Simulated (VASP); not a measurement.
Crystal: SiO2.

```
CELL_PARAMETERS angstrom
4.91656 0.00000 0.00000
-2.45828 4.25786 0.00000
0.00000 0.00000 5.43163
ATOMIC_POSITIONS crystal
Si 0.46880 0.00000 0.66667
Si 0.53120 0.53120 0.00000
Si 0.00000 0.46880 0.33333
O 0.73144 0.14454 0.45218
O 0.85546 0.58690 0.11885
O 0.41310 0.26856 0.78551
O 0.26856 0.41310 0.21449
O 0.58690 0.85546 0.88115
O 0.14454 0.73144 0.54782
```

The cell comes from a database or a generator and needn't be the stable form of this composition.

- Program: VASP 6.6.1
- Task: relaxation of cell and atoms
- Functional: PBE
- Potentials or basis: VASP PAW PBE potentials, release 64 (Si, O)
- Cutoff: 600 eV
- k mesh: 5 × 5 × 4
- Occupations: fermi-dirac, width 0.05 eV
- Spin: no spin polarisation

At the start: pressure 5.4 GPa; volume 12.63 Å³/atom.

Where does the relaxation end?

Over 26 steps the energy falls by 7.4 meV/atom and the volume is 13.36 Å³/atom (+5.8 %); space group P3_221 (No. 154, to 0.05 Å).

Step by step:
```csv
step,energy change (eV),largest force (eV/Å),pressure (GPa),volume (Å³)
1,0.0000,0.2753,5.45,113.71
2,0.0512,0.4903,-6.62,120.92
3,-0.0527,0.0635,0.05,116.63
4,-0.0527,0.0577,0.14,116.57
5,-0.0537,0.0455,0.14,116.71
6,-0.0555,0.0880,0.09,117.08
7,-0.0554,0.1886,0.00,117.81
8,-0.0561,0.1341,0.05,117.42
9,-0.0564,0.1176,0.05,117.46
10,-0.0572,0.0724,0.01,117.60
11,-0.0576,0.0762,-0.04,117.88
12,-0.0576,0.0651,-0.02,117.82
13,-0.0578,0.0637,-0.02,117.83
14,-0.0582,0.0610,-0.01,117.88
15,-0.0591,0.0552,0.00,117.98
16,-0.0606,0.0448,0.01,118.18
17,-0.0628,0.0276,0.02,118.58
18,-0.0641,0.0470,0.02,119.39
19,-0.0649,0.0722,0.06,119.63
20,-0.0649,0.0792,0.08,119.65
21,-0.0655,0.0552,0.07,119.76
22,-0.0661,0.0198,0.07,119.93
23,-0.0663,0.0496,0.06,120.27
24,-0.0663,0.0245,0.07,120.15
25,-0.0663,0.0268,0.07,120.16
26,-0.0664,0.0080,0.01,120.26
```

Final structure:
```
Si O
1.0
     5.02030    0.00000    0.00000
    -2.51015    4.34771    0.00000
     0.00000    0.00000    5.50952
Si O
3 6
Cartesian
  2.3912 0.0000 3.6730
  1.3146 2.2769 0.0000
  3.8247 2.0708 1.8365
  3.3370 0.6905 2.5417
  2.7539 2.5447 0.7052
  1.4396 1.1126 4.3782
  0.2437 1.8030 1.1313
  0.8268 3.6573 4.8043
  -1.0705 3.2351 2.9678
```

Run time: the PBE cell relaxation behind this (9 atoms in its input) took 27 min on one MPI rank of AMD EPYC 7571. Launch command: `mpirun -np 1 vasp_std > vasp.out`. The host was shared with other jobs, which can slow a run.
